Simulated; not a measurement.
# Fixed-spin-moment curve of KFeS2

KFeS2 is taken as a measured crystal structure (space group C2/c), 8 atoms in the cell. Sizeable forces remain on the atoms, so the positions aren't those of the computed minimum. Source: COD entry 1527168, which need not be the ambient phase.

```xyz
8
Lattice="3.5250 -5.6400 0.0000 3.5250 5.6400 0.0000 -2.0665 0.0000 4.9889" Properties=species:S:1:pos:R:3 pbc="T T T"
S     1.1681    1.2521    0.4989
S     4.8487    1.2521    1.9956
S     3.8154   -1.2521    4.4901
S     0.1349   -1.2521    2.9934
Fe    3.0084    5.5498    1.2472
Fe    1.9751   -5.5498    3.7417
K     3.0084   -1.6356    1.2472
K     1.9751    1.6356    3.7417
```

Atoms are numbered from 1 in the order listed.

Level of theory: DFT, PBE+U, PAW, plane waves, scalar-relativistic (development build ahead of 0.2.0).

| Item | Value |
| --- | --- |
| Hubbard term (Dudarev form) | U − J = 5.3 eV on Fe d, on Löwdin-orthonormalised all-electron atomic orbitals |
| Plane-wave cutoff | 420 eV |
| k-point mesh | 4×4×4 (Γ-centred) |
| Occupations | Fermi–Dirac smearing, 0.03 eV |

The total moment includes the space between the atomic spheres.

A static U favours moments and orbital order; the result depends on U and need not be the measured state.

For a metal this mesh leaves errors of several meV/atom.

The total moment of the cell is held fixed (separate Fermi levels for the two spins), shared at the start among the Fe atoms with one sign; no search for lower states follows. F is the free energy per cell, and F(lowest) that of the lowest run, the runs with a free moment included. Each row is one local solution, which need not be the lowest state at that M. The run at M = 0 starts without moments and gives the spin-unpolarised solution; a state with cancelling moments wasn't tried, and may lie lower. The program warns that the SCF threshold is loose for stress, so pressures can be off by 0.1 GPa or more.

The run at M = 6.00 μB took 32 s on 2 threads of Arm Neoverse V1, on a shared host, peak memory 0.8 GiB.

| fixed M (μB/cell) | F − F(lowest) (meV/cell) | moments of S1 S2 S3 S4 Fe5 Fe6 (μB) | absolute moment (μB) | pressure (GPa) |
| --- | --- | --- | --- | --- |
| 0.00 | 4210 | 0.00 0.00 0.00 0.00 0.00 0.00 | 0.00 | -2.3 |
| 2.00 | 2064 | -0.06 -0.06 -0.06 -0.06 1.11 1.11 | 3.75 | 0.6 |
| 4.00 | 1278 | -0.22 -0.22 -0.22 -0.22 2.41 2.41 | 6.74 | 2.6 |
| 6.00 | 0 | -0.06 -0.06 -0.06 -0.06 2.90 2.90 | 6.91 | 2.4 |
| 8.00 | 204 | 0.06 0.06 0.06 0.06 3.40 3.40 | 8.25 | 4.7 |
| 10.00 | 134 | 0.27 0.27 0.27 0.27 3.62 3.62 | 10.01 | 6.5 |

The lowest fixed-moment run is the one at M = 6.00 μB (0 meV). With the constraint released: “parallel moments scaled by 0.1, free total moment [Fe5 0.40, Fe6 0.40 μB]” ends at 6.00 μB, 0 meV; “parallel moments, free total moment [Fe5 4.00, Fe6 4.00 μB]” ends at 10.00 μB, 134 meV. No free run was started from opposed moments. At M = 2.00, 4.00 μB the absolute moment far exceeds M, as opposite spins partly cancel within or between atoms, so the M = 0 row needn't join the others. The rows don't fall on one smooth curve: runs end on different branches of solutions, so neighbouring rows can't be interpolated. The run at M = 8.00 μB reads as a possible saddle point, so a lower state may exist there.
